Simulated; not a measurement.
**La2MgTiO6: properties at the relaxed cell**

One table from this session's results is given with a row withheld; the runs are named, their logs left out.

Computed with an electronic-structure code (DFT PBEsol, scalar-relativistic, plane waves, PAW, unless a step's input says otherwise).

2 further runs of the same task are left out: 2 set aside as unsound or not needed. Runs told in other sessions of the task aren't counted.

## Starting point

Symmetry: P2_1/c, No. 14, monoclinic system. The conventional cell has a = 5.526 Å, b = 5.575 Å, c = 9.568 Å, α = 90.00°, β = 125.17°, γ = 90.00°. La (site symmetry 1) is surrounded by 8 O at 2.38 to 2.78 Å. Mg (site symmetry -1) is surrounded by 6 O at 2.06 to 2.07 Å. Ti (site symmetry -1) is surrounded by 6 O at 1.95 to 1.96 Å. Around O (site symmetry 1) lie 1 Ti at 1.95 Å and 1 Mg at 2.07 Å and 3 La at 2.42 to 2.77 Å. O (site symmetry 1) has 1 Ti at 1.96 Å and 1 Mg at 2.06 Å and 2 La at 2.42 to 2.64 Å in its first shell of neighbours. Around O (site symmetry 1) lie 1 Ti at 1.96 Å and 1 Mg at 2.06 Å and 2 La at 2.38 to 2.52 Å.

Coordinates:

```xyz
20
Lattice="5.5259 0.0000 0.0030 0.0000 5.5749 0.0000 -5.5161 0.0000 7.8183" Properties=species:S:1:pos:R:3 pbc="T T T"
La   -0.0352    0.2051    5.8708
La   -2.7131    2.9926    5.8597
La    0.0450    5.3698    1.9506
La    2.7229    2.5823    1.9616
Mg   -2.7581    0.0000    3.9092
Mg    0.0000    2.7875    0.0000
Ti    0.0049    2.7875    3.9107
Ti    2.7630    0.0000    0.0015
O    -1.5392    1.6410    4.2374
O    -1.2090    4.4285    7.4931
O     1.5491    3.9339    3.5840
O     1.2188    1.1464    0.3282
O    -1.1282    4.3553    4.2549
O    -1.6200    1.5678    7.4756
O     1.1380    1.2197    3.5664
O     1.6298    4.0071    0.3457
O     0.4529    2.6769    5.8105
O    -3.2011    5.4644    5.9200
O    -0.4430    2.8980    2.0108
O     3.2109    0.1106    1.9013
```

It is the result of an earlier relaxation at this level (volume 12.05 Å³/atom; gap on the mesh: 3.26 eV).

Set-up of the first run:

File input.yaml:

```yaml
crystal:
  lattice:
    - [5.4701222265, 0.0, 0.0029651786]
    - [0.0, 5.5186132179, 0.0]
    - [-5.4603976727, 0.0, 7.7393596515]
  atoms:
    - { symbol: La, position: [0.742917196, 0.0367971792, 0.7506134339] }
    - { symbol: La, position: [0.257082804, 0.5367971792, 0.7493865661] }
    - { symbol: La, position: [0.257082804, 0.9632028208, 0.2493865661] }
    - { symbol: La, position: [0.742917196, 0.4632028208, 0.2506134339] }
    - { symbol: Mg, position: [0.0, 0.0, 0.5] }
    - { symbol: Mg, position: [0.0, 0.5, 0.0] }
    - { symbol: Ti, position: [0.5, 0.5, 0.5] }
    - { symbol: Ti, position: [0.5, 0.0, 0.0] }
    - { symbol: O, position: [0.2623683693, 0.2943584438, 0.5418771638] }
    - { symbol: O, position: [0.7376316307, 0.7943584438, 0.9581228362] }
    - { symbol: O, position: [0.7376316307, 0.7056415562, 0.4581228362] }
    - { symbol: O, position: [0.2623683693, 0.2056415562, 0.0418771638] }
    - { symbol: O, position: [0.3389549192, 0.7812224714, 0.544089319] }
    - { symbol: O, position: [0.6610450808, 0.2812224714, 0.955910681] }
    - { symbol: O, position: [0.6610450808, 0.2187775286, 0.455910681] }
    - { symbol: O, position: [0.3389549192, 0.7187775286, 0.044089319] }
    - { symbol: O, position: [0.8235034596, 0.4801650745, 0.7428723527] }
    - { symbol: O, position: [0.1764965404, 0.9801650745, 0.7571276473] }
    - { symbol: O, position: [0.1764965404, 0.5198349255, 0.2571276473] }
    - { symbol: O, position: [0.8235034596, 0.0198349255, 0.2428723527] }
basis:
  ecutwfc: 420
kpoints:
  mp_grid: { grid: [6, 4, 4] }
hamiltonian:
  xc: pbesol
scf:
  occupations: { method: gaussian, width: 0.02 }
output:
  forces: true
  stress: true
  eigenvalues: true
relax:
  adjacent_minimum: "off"
  f_tol: 0.01
  max_steps: 30
  cell: { stress_tol: 0.1, fix: [volume] }
```

Run with:

```
$ dft run input.yaml --threads 8 --pin off --max-ram 22528MiB --backend cpu --events-out ev --progress --plain --runs-dir out
```

Steps of the session up to this table: The cell scaled to 0.97 of its volume; The cell scaled to 1.03 of its volume; The cell scaled to 0.94 of its volume; The cell scaled to 1.06 of its volume; Volume × 0.91; Volume × 1.10; The cell scaled to 0.88 of its volume.

One table of the session follows, with a row left open; its other results are not shown here.

It belongs to the step «Fit of the equation of state». 

| volume (Å³/atom) | energy above the lowest point (meV/atom) | pressure (GPa) | gap on the mesh (eV) |
| --- | --- | --- | --- |
| 10.602 | 105.1 | 26.13 | 3.33 |
| 10.963 | 55.6 | 17.93 | 3.31 |
| 11.325 | 23.3 | 10.94 | 3.30 |
| 11.686 | 5.5 | 5.00 | 3.28 |
| 12.047 | 0.0 | -0.01 | 3.26 |
| 12.409 | 4.9 | -4.27 | 3.23 |
| 12.770 | ? | ? | ? |
| 13.252 | 48.7 | -11.88 | 3.18 |

Q: Estimate the row for volume (Å³/atom) = 12.770 from the others.

Worked estimate for «energy above the lowest point (meV/atom)». A straight line through the neighbours (12.409, 4.9) and (13.252, 48.7) gives 4.9 + (48.7 − 4.9) × (12.770 − 12.409) / (13.252 − 12.409) = 23.7; a parabola fitted to 3 rows on both sides gives 18.1.

**Answer.** energy above the lowest point (meV/atom): 18.8; pressure (GPa): -7.89; gap on the mesh (eV): 3.21. In «energy above the lowest point (meV/atom)» the line misses by +4.9 and the parabola by -0.7.

Wall time of the runs with 20 atoms in the input, where recorded: PBEsol fixed-volume relaxation (7 runs), 49 to 71 s each on 8 threads of Intel Xeon Platinum 8488C (Sapphire Rapids); PBEsol cell relaxation, 70 s on 8 threads of Arm Neoverse V1. This isn't a like-for-like benchmark. The hosts were shared, so the times are rough. The program was a development build.
